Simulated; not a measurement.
FeI2: the effect of functional

FeI2:

```
CELL_PARAMETERS angstrom
4.04000 0.00000 0.00000
-2.02000 3.49874 0.00000
0.00000 0.00000 6.75000
ATOMIC_POSITIONS crystal
I 0.66667 0.33333 0.75000
I 0.33333 0.66667 0.25000
Fe 0.00000 0.00000 0.00000
```

Alike in all runs:

| Item | Value |
| --- | --- |
| Program | unnamed code |
| Task | band structure |
| Potentials or basis | all-electron LAPW, scalar-relativistic |
| Cutoff | 203 eV (chosen from the basis error) |
| Basis error allowed | 0.002 eV/atom |
| k mesh | 8 × 8 × 4 |
| Occupations | fermi-dirac, width 0.05 eV |
| Spin | collinear spin, ferromagnetic start |
| Starting moments | [0.0, 0.0, 3.0] μB |

```csv
functional,pressure (GPa),largest force (eV/Å)
PBEsol,-3.7,0.76
LDA,?,?
r2SCAN,-0.6,0.53
```

Problem. What does the run with functional LDA give?

Solution. Pressure -5.3 GPa; largest force 0.88 eV/Å.

Caveats: the cell's inner coordinates are idealised or old, which leaves forces on the atoms; this functional lacks dispersion, which binds the layers, so the pressure and a relaxed spacing across them are unreliable (some runs).

Wall times with 3 atoms in the input: LDA band structure, 18 s; PBEsol band structure, 21 s; r2SCAN band structure, 4.8 min. They ran on 4 threads of Intel Xeon Platinum 8259CL (Skylake/Cascade Lake). Each time covers all that its run computed. The hosts were shared, and the program was a development build.
